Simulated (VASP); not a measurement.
HfTe2:

```xyz
3
Lattice="3.9924 0.0000 0.0000 -1.9962 3.4575 0.0000 0.0000 0.0000 7.0324" Properties=species:S:1:pos:R:3 pbc="T T T"
Hf    0.0000    0.0000    0.0000
Te    0.0000    2.3050    1.7391
Te    1.9962    1.1525    5.2933
```

The cell is a database's computed one.

```yaml
Program: VASP 6.6.1
Task: relaxation of cell and atoms
Functional: PBE
Dispersion: D3(BJ)
Potentials_or_basis: VASP PAW PBE potentials, release 64 (Hf_pv, Te)
Cutoff: 600 eV
k_mesh: 12 × 12 × 6
Occupations: gaussian, width 0.1 eV
Spin: no spin polarisation
```

At the start: pressure -1.5 GPa; volume 32.36 Å³/atom.

Task: Where does the relaxation end?

Result: Over 20 steps the energy falls by 33.3 meV/atom and the volume is 28.57 Å³/atom (-11.7 %); space group P-3m1 (No. 164, to 0.05 Å).

The path:
```
step  energy change (eV)  largest force (eV/Å)  pressure (GPa)  volume (Å³)
   1              0.0000                0.1959           -1.49        97.07
   2             -0.0200                0.5598            0.80        92.91
   3             -0.0205                0.5103            0.49        93.44
   4             -0.0424                0.3476            0.24        92.18
   5             -0.0535                0.1440           -0.06        90.72
   6             -0.0537                0.1143           -0.14        90.52
   7             -0.0657                0.1116           -0.09        89.59
   8             -0.0925                0.0923            0.17        86.79
   9             -0.0463                0.1312            1.91        81.13
  10             -0.0965                0.1432            0.60        85.71
  11             -0.0973                0.1105            0.82        84.60
  12             -0.0858                0.3489           -1.37        85.96
  13             -0.0991                0.0122            0.22        84.96
  14             -0.0997                0.0190            0.06        85.35
  15             -0.0997                0.0271           -0.11        85.77
  16             -0.0998                0.0238           -0.05        85.61
  17             -0.0998                0.0136            0.08        85.64
  18             -0.0999                0.0004            0.02        85.63
  19             -0.0998                0.0008            0.03        85.63
  20             -0.0999                0.0005            0.01        85.71
```

Final structure:
```yaml
crystal:
  lattice:
    - [3.88338, 0.00000, 0.00000]
    - [-1.94169, 3.36311, 0.00000]
    - [0.00000, 0.00000, 6.56289]
  atoms:
    - { symbol: Hf, position: [0.00000, 0.00000, 0.00000] }
    - { symbol: Te, position: [0.33333, 0.66667, 0.27301] }
    - { symbol: Te, position: [0.66667, 0.33333, 0.72699] }
```

Cost: the PBE+D3(BJ) cell relaxation behind this (3 atoms in its input) needed 14 min of wall time on one MPI rank of Intel Xeon 6975P-C (Granite Rapids). The command was `mpirun -np 1 vasp_std > vasp.out`. The host was shared with other jobs, which can slow a run.
